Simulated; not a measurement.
The calculation used DFT PBE, scalar-relativistic, plane waves, PAW. Settings: cutoff 420 eV, Γ-centred meshes spaced at most about 0.3 Å⁻¹, and about 0.25 Å⁻¹ or finer for metals (2π included), Gaussian smearing. No spin polarisation.

Temperature and zero-point effects are left out.

Question: Which of these relaxed structures of LuH3 is the lowest in energy?
1.

```
CELL_PARAMETERS angstrom
6.12665 0.00000 0.00000
-3.06332 5.30583 0.00000
0.00000 0.00000 6.40744
ATOMIC_POSITIONS crystal
Lu 0.66257 0.00000 0.25000
Lu 0.33743 0.33743 0.25000
Lu 0.00000 0.66257 0.25000
Lu 0.66257 0.66257 0.75000
Lu 0.00000 0.33743 0.75000
Lu 0.33743 0.00000 0.75000
H 0.32093 0.96797 0.40950
H 0.64704 0.67907 0.40950
H 0.03203 0.35296 0.40950
H 0.32093 0.35296 0.90950
H 0.03203 0.67907 0.90950
H 0.64704 0.96797 0.90950
H 0.67907 0.03203 0.59050
H 0.35296 0.32093 0.59050
H 0.96797 0.64704 0.59050
H 0.67907 0.64704 0.09050
H 0.96797 0.32093 0.09050
H 0.35296 0.03203 0.09050
H 0.00000 0.00000 0.25000
H 0.00000 0.00000 0.75000
H 0.66667 0.33333 0.31351
H 0.66667 0.33333 0.81351
H 0.33333 0.66667 0.68649
H 0.33333 0.66667 0.18649
```

2.

```
CELL_PARAMETERS angstrom
3.22025 0.00000 0.00000
0.00000 3.22025 0.00000
0.00000 0.00000 3.22025
ATOMIC_POSITIONS crystal
Lu 0.00000 0.00000 0.00000
H 0.00000 0.50000 0.50000
H 0.50000 0.00000 0.50000
H 0.50000 0.50000 0.00000
```

Answer: 1. The other, cell 2, lies 214 meV/atom higher. Forms: cell 1 P-3c1; cell 2 Cu3Au (L1_2) type, Pm-3m. Counting H atoms around Lu (those within 1.25 times the shortest such distance or 1.15 times the sum of covalent radii, 1.27 where that leaves under three): cell 1 has Lu 11; cell 2 has Lu 12. Origin: cell 1, reached from a Materials Project cell; cell 2, invented.

With hydrogen, zero-point motion can shift such differences by 10 meV/atom or more. Cells relaxed within their symmetry can be saddle points. Some structure types and database cells were kept out of the candidates from the start, so a known form may be missing.
